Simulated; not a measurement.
All numbers below come from DFT PBE, scalar-relativistic, plane waves, PAW. All cells share a 420 eV cutoff and Γ-centred k meshes spaced at most about 0.3 Å⁻¹ (2π included). No spin polarisation in the final relaxations.

These are static total energies at zero pressure.

Compare these two cells of MgTe, each relaxed at this level.

A.

```
CELL_PARAMETERS angstrom
0.00000 3.25466 3.25466
3.25466 0.00000 3.25466
3.25466 3.25466 0.00000
ATOMIC_POSITIONS crystal
Mg 0.00000 0.00000 0.00000
Te 0.75000 0.75000 0.75000
```

B.

```
CELL_PARAMETERS angstrom
4.23443 0.00000 0.00000
-2.11721 3.66712 0.00000
0.00000 0.00000 6.87847
ATOMIC_POSITIONS crystal
Mg 0.00000 0.00000 0.50000
Mg 0.00000 0.00000 0.00000
Te 0.33333 0.66667 0.25000
Te 0.66667 0.33333 0.75000
```

Question: Which would you expect to be lower, and how large is the difference?

Answer: A is lower, by 49 meV/atom. A has the zinc blende type, space group F-43m (No. 216), 34.5 Å³/atom and a gap of 2.33 eV on its mesh; B has the nickel arsenide type, space group P6_3/mmc (No. 194), 26.7 Å³/atom and a gap of 0.83 eV. Counting Te atoms around Mg (those within 1.25 times the shortest such distance or 1.15 times the sum of covalent radii), A has Mg 4 and B has Mg 6. The lower one is the more open, so pressure narrows the difference. In A, Mg has 4 Te at 2.82 Å; Te has 4 Mg at 2.82 Å. In B, Mg is surrounded by 6 Te at 2.99 Å and 2 Mg at 3.44 Å; around Te lie 6 Mg at 2.99 Å. Origin: A is a Materials Project cell, relaxed; B is a Materials Project cell, relaxed. The part of the Crystallography Open Database at hand lists MgTe in space group No. 186, which no cell shown has.

These runs have no spin–orbit coupling, which can matter for Te. Kohn–Sham gaps at this level usually fall short of measured ones. The missing spin–orbit coupling can work the other way here.

Timing: of two of the runs behind this (PBE cell relaxation; inputs of 2 to 4 atoms), the shorter needed 11 s of wall time and the longer 12 s, on one thread of Intel Xeon 6975P-C (Granite Rapids). Launch command: `dft run input.yaml --threads 1 --pin off --max-ram 2560MiB --backend cpu --events-out ev --progress --plain --runs-dir out`. The hosts were shared, and the program was a development build.
